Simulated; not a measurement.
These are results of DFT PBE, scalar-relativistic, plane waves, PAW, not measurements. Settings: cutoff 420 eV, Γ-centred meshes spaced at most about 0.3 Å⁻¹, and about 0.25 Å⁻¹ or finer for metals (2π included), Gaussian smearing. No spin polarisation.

Temperature and zero-point effects are left out.

Two forms of Mo₃Ir were relaxed alike.

A.

```
CELL_PARAMETERS angstrom
5.64865 0.00000 0.00000
-2.82432 4.89187 0.00000
0.00000 0.00000 4.47769
ATOMIC_POSITIONS crystal
Mo 0.83461 0.66921 0.25000
Mo 0.16539 0.83461 0.75000
Mo 0.33079 0.16539 0.25000
Mo 0.16539 0.33079 0.75000
Mo 0.83461 0.16539 0.25000
Mo 0.66921 0.83461 0.75000
Ir 0.33333 0.66667 0.25000
Ir 0.66667 0.33333 0.75000
```

B.

```
CELL_PARAMETERS angstrom
4.98971 0.00000 0.00000
0.00000 4.98971 0.00000
0.00000 0.00000 4.98971
ATOMIC_POSITIONS crystal
Mo 0.50000 0.25000 0.00000
Mo 0.50000 0.75000 0.00000
Mo 0.25000 0.00000 0.50000
Mo 0.75000 0.00000 0.50000
Mo 0.00000 0.50000 0.25000
Mo 0.00000 0.50000 0.75000
Ir 0.50000 0.50000 0.50000
Ir 0.00000 0.00000 0.00000
```

Task: Which is lower in energy, and by how much?

Result: B is lower, by 137 meV/atom. A has the Ni3Sn (D0_19) type, space group P6_3/mmc (No. 194), 15.5 Å³/atom and no gap on its mesh; B has the A15 type, space group Pm-3n (No. 223), 15.5 Å³/atom and no gap. Counting all near atoms (those within 1.25 times the shortest distance at each site; a plus sign parts nearer from farther groups), A has Mo 12, Ir 12 and B has Mo 2+12, Ir 12. Origin: A, invented; B, reached from a Materials Project cell.

These runs have no spin–orbit coupling, which can matter for Ir. Cells relaxed within their symmetry can be saddle points.
